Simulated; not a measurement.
(100) slab cut from the bulk of SnS2, P6_3mc (No. 186); the slab's formula is SnS2:

```yaml
crystal:
  lattice:
    - [3.66851, 0.00000, 0.00000]
    - [0.00000, 11.65268, 0.00000]
    - [0.00000, 0.00000, 26.64907]
  atoms:
    - { symbol: Sn, position: [0.00000, 0.87492, 0.28144] }
    - { symbol: S, position: [0.00000, 0.24812, 0.28144] }
    - { symbol: S, position: [0.50000, 0.00196, 0.32117] }
    - { symbol: S, position: [0.50000, 0.50196, 0.32117] }
    - { symbol: Sn, position: [0.00000, 0.37492, 0.36091] }
    - { symbol: S, position: [0.00000, 0.74812, 0.36091] }
    - { symbol: Sn, position: [0.50000, 0.87492, 0.40065] }
    - { symbol: S, position: [0.50000, 0.24812, 0.40065] }
    - { symbol: S, position: [0.00000, 0.00196, 0.44039] }
    - { symbol: S, position: [0.00000, 0.50196, 0.44039] }
    - { symbol: Sn, position: [0.50000, 0.37492, 0.48013] }
    - { symbol: S, position: [0.50000, 0.74812, 0.48013] }
    - { symbol: Sn, position: [0.00000, 0.87492, 0.51987] }
    - { symbol: S, position: [0.00000, 0.24812, 0.51987] }
    - { symbol: S, position: [0.50000, 0.00196, 0.55961] }
    - { symbol: S, position: [0.50000, 0.50196, 0.55961] }
    - { symbol: Sn, position: [0.00000, 0.37492, 0.59935] }
    - { symbol: S, position: [0.00000, 0.74812, 0.59935] }
    - { symbol: Sn, position: [0.50000, 0.87492, 0.63909] }
    - { symbol: S, position: [0.50000, 0.24812, 0.63909] }
    - { symbol: S, position: [0.00000, 0.00196, 0.67883] }
    - { symbol: S, position: [0.00000, 0.50196, 0.67883] }
    - { symbol: Sn, position: [0.50000, 0.37492, 0.71856] }
    - { symbol: S, position: [0.50000, 0.74812, 0.71856] }
```

Theory: DFT PBE+D3(BJ), scalar-relativistic, plane waves, PAW. Cutoff 420 eV; k points 7×3×1 on the computed 24-atom cell (Γ-centred); Gaussian smearing, width 0.05 eV; no spin polarisation. The cell repeats along c with a dipole correction in the vacuum.

(1) What forces act on the atoms?

## Answers

(1)
| atom | Fx (eV/Å) | Fy (eV/Å) | Fz (eV/Å) |
| --- | --- | --- | --- |
| Sn1 | 0.000 | -0.049 | -0.540 |
| S2 | 0.000 | 0.465 | 0.449 |
| S3 | 0.000 | 0.162 | 0.071 |
| S4 | 0.000 | -0.465 | 0.057 |
| Sn5 | 0.000 | 0.023 | -0.764 |
| S6 | 0.000 | -0.180 | 0.023 |
| Sn7 | 0.000 | 0.077 | 0.456 |
| S8 | 0.000 | -0.012 | 0.258 |
| S9 | 0.000 | -0.031 | -0.109 |
| S10 | 0.000 | 0.031 | 0.170 |
| Sn11 | 0.000 | -0.016 | -0.227 |
| S12 | 0.000 | -0.006 | -0.127 |
| Sn13 | 0.000 | -0.016 | 0.227 |
| S14 | 0.000 | -0.006 | 0.127 |
| S15 | 0.000 | 0.031 | -0.170 |
| S16 | 0.000 | -0.031 | 0.109 |
| Sn17 | 0.000 | 0.077 | -0.456 |
| S18 | 0.000 | -0.012 | -0.258 |
| Sn19 | 0.000 | 0.023 | 0.764 |
| S20 | 0.000 | -0.180 | -0.023 |
| S21 | 0.000 | -0.465 | -0.057 |
| S22 | 0.000 | 0.162 | -0.071 |
| Sn23 | 0.000 | -0.049 | 0.540 |
| S24 | 0.000 | 0.465 | -0.449 |

The reference crystal is a form of SnS2, which isn't its usual structure.

Cost: 1 run of about 3.7 core-minutes, on Arm Neoverse V2 (shared hosts).